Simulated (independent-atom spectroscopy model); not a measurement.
# BaAgSb: photoelectron survey

Material: BaAgSb, density 6.555 g/cm³ (from a cell in the Crystallography Open Database). Peak areas are calculated for a homogeneous solid (computed cross sections, dipole angular factors, TPP-2M paths, tabulated binding energies of the elements, no chemical shifts). The TPP-2M gap parameter is set to 0, which shortens the paths if the solid is an insulator. Listed are full shells bound by more than 14 eV, with kinetic energy above 150 eV and area above 1 % of the strongest (a doublet is listed only if both partners pass the cuts on binding and kinetic energy, and then whole if its stronger partner passes 1 %); Auger lines and the 2s levels of N, O and F are left out, and shallow levels are bands in real solids.

Input settings:

```yaml
task: "xps"
elements: ["Ba", "Ag", "Sb"]
counts: [1, 1, 1]
density: 6.555   # g/cm^3
photon_energy: 1486.7   # eV
source_analyser_angle: 45   # deg
valence_electrons: 18
tpp_gap_parameter: 0.0   # eV
```

Conditions: photon energy 1486.7 eV, 45° between source and analyser.

```csv
binding energy (eV),assignment,relative intensity
14.8,Ba 5p3/2,2.5
17.0,Ba 5p1/2,1.3
30.3,Ba 5s,1.3
32.1,Sb 4d5/2,12.2
33.3,Sb 4d3/2,8.5
58.3,Ag 4p3/2,8.4
63.7,Ag 4p1/2,4.3
89.9,Ba 4d5/2,22.0
92.6,Ba 4d3/2,15.2
95.6,Sb 4p,17.3
97.0,Ag 4s,3.7
153.2,Sb 4s,4.7
178.6,Ba 4p3/2,15.6
192.0,Ba 4p1/2,7.6
253.5,Ba 4s,5.9
368.3,Ag 3d5/2,57.5
374.0,Ag 3d3/2,39.5
528.2,Sb 3d5/2,78.5
537.5,Sb 3d3/2,53.9
573.0,Ag 3p3/2,36.2
603.8,Ag 3p1/2,17.7
719.0,Ag 3s,11.0
766.4,Sb 3p3/2,37.2
780.5,Ba 3d5/2,100.0
795.7,Ba 3d3/2,68.3
812.7,Sb 3p1/2,17.2
940.0,Sb 3s,9.9
1063.0,Ba 3p3/2,31.8
1137.0,Ba 3p1/2,13.0
1293.0,Ba 3s,5.9
```
